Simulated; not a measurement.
**Zn2Te3O8 — ⁶⁷Zn NMR of the central transition**

Cell: a computed structure from the Materials Project (it need not be an observed phase), atoms as given.

```
CELL_PARAMETERS angstrom
6.31757 -2.59590 0.00000
6.31757 2.59590 0.00000
-1.96638 0.00000 11.63232
ATOMIC_POSITIONS crystal
Zn 0.55221 0.99184 0.65738
Zn 0.00816 0.44779 0.84262
Zn 0.44779 0.00816 0.34262
Zn 0.99184 0.55221 0.15738
Te 0.86269 0.13731 0.25000
Te 0.13731 0.86269 0.75000
Te 0.66011 0.06800 0.94739
Te 0.93200 0.33989 0.55261
Te 0.33989 0.93200 0.05261
Te 0.06800 0.66011 0.44739
O 0.75463 0.71547 0.46232
O 0.28453 0.24537 0.03768
O 0.24537 0.28453 0.53768
O 0.71547 0.75463 0.96232
O 0.19173 0.41661 0.31401
O 0.58339 0.80827 0.18599
O 0.80827 0.58339 0.68599
O 0.41661 0.19173 0.81401
O 0.78250 0.99100 0.35933
O 0.00900 0.21750 0.14067
O 0.83112 0.00551 0.64516
O 0.99449 0.16888 0.85484
O 0.16888 0.99449 0.35484
O 0.00551 0.83112 0.14516
O 0.99100 0.78250 0.85933
O 0.21750 0.00900 0.64067
```

Sites (sets of like atoms) are named by element and the number of their first atom in this list.

Level of theory: DFT, r2SCAN, plane waves and PAW, scalar-relativistic, 500 eV cutoff, Γ-centred 4×4×2 k-points, Fermi–Dirac smearing 0.02 eV.

⁶⁷Zn has I = 5/2 and Q = 122.0 mb (Pyykkö 2018); at 18.8 T its Larmor frequency is ν₀ = 50.2 MHz. Only the quadrupole interaction is simulated: positions count from each site's isotropic chemical shift, and shift anisotropy, dipolar and J coupling are left out.

(1) Simulate the second-order pattern (static powder, Gaussian broadening 2 kHz) of site Zn (5 O at 2.00–2.18 Å).

## Answers

(1) The calculation gives C_Q = 8.14 MHz and η = 0.67, so ν_Q = 1.22 MHz and the centre of gravity lies at -181 ppm (-9.09 kHz).

(offset (kHz), height): (-48.32, 0), (-46.40, 0), (-44.48, 10), (-42.56, 30), (-40.64, 34), (-38.73, 35), (-36.81, 36), (-34.89, 37), (-32.97, 38), (-31.05, 40), (-29.13, 41), (-27.21, 43), (-25.30, 45), (-23.38, 47), (-21.46, 49), (-19.54, 52), (-17.62, 55), (-15.70, 59), (-13.78, 64), (-11.86, 73), (-9.95, 90), (-8.03, 94), (-6.11, 80), (-4.19, 74), (-2.27, 73), (-0.35, 73), (1.57, 74), (3.49, 69), (5.40, 79), (7.32, 100), (9.24, 66), (11.16, 42), (13.08, 37), (15.00, 35), (16.92, 33), (18.83, 31), (20.75, 27), (22.67, 9), (24.59, 0), (26.51, 0)

With these PAW files V_zz is typically within 2 to 3 % of all-electron values, but misses above 10 % occur on Zn.

Timing: the run behind this (26 atoms in its input) needed 2.5 min of wall time on one thread of Arm Neoverse V2. Launch command: `dft run input.yaml --threads 1 --pin off --max-ram 3072MiB --backend cpu --events-out ev --progress --plain --runs-dir out`. The host was shared, so the time is rough. The program was a development build.
